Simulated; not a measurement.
A (100) slab of MgTl (Pm-3m (No. 221)), 8 planes, outer planes Mg (top) and Tl (bottom), with 8 atoms (Mg4Tl4) in a surface cell of A = 13.122 Å², as cut from the bulk:

```
CELL_PARAMETERS angstrom
3.62248 0.00000 0.00000
0.00000 3.62248 0.00000
0.00000 0.00000 27.67868
ATOMIC_POSITIONS crystal
Tl 0.50000 0.50000 0.27097
Mg 0.00000 0.00000 0.33640
Tl 0.50000 0.50000 0.40184
Mg 0.00000 0.00000 0.46728
Tl 0.50000 0.50000 0.53272
Mg 0.00000 0.00000 0.59816
Tl 0.50000 0.50000 0.66360
Mg 0.00000 0.00000 0.72903
```

All numbers below come from DFT PBEsol, scalar-relativistic, plane waves, PAW. Cutoff 420 eV; k points 10×10×1 on the computed 8-atom cell (Γ-centred); Gaussian smearing, width 0.10 eV; no spin polarisation. A dipole correction removes the field between periodic images along c.

Against the same 8 atoms in the bulk, the slab as cut lies 1.141 eV higher and the relaxed slab 1.112 eV higher.

Q: Work out the surface energy before and after relaxation.

A: The slab has two faces, so γ = (E_slab − N·E_bulk)/(2A), the mean of both. As cut: 1.141/(2 × 13.122) = 0.0435 eV/Å², and 1 eV/Å² = 16.02 J/m², so γ = 0.70 J/m². Relaxed: 1.112/(2 × 13.122) = 0.0424 eV/Å² = 0.68 J/m². Relaxation recovers 3 % of the cost of cutting.

Q: What is the ideal work of this cut, per area?

A: Griffith's ideal work is 2γ: 1.39 J/m² if the new faces stay rigid, 1.36 J/m² if they relax. One thickness was run, 8 planes, so γ can still shift with it.

Wall time of the runs, where recorded: PBEsol cell relaxation (2 atoms), 15 s; PBEsol single point (2 runs, 2 to 8 atoms), 1.8 to 35 s each; PBEsol relaxation (8 atoms), 2.3 min. They ran on one thread of AMD EPYC 7R32 (Zen 2) or Arm Neoverse V1 (where recorded). Each time covers all that its run computed. Some hosts were shared, and the program was a development build.
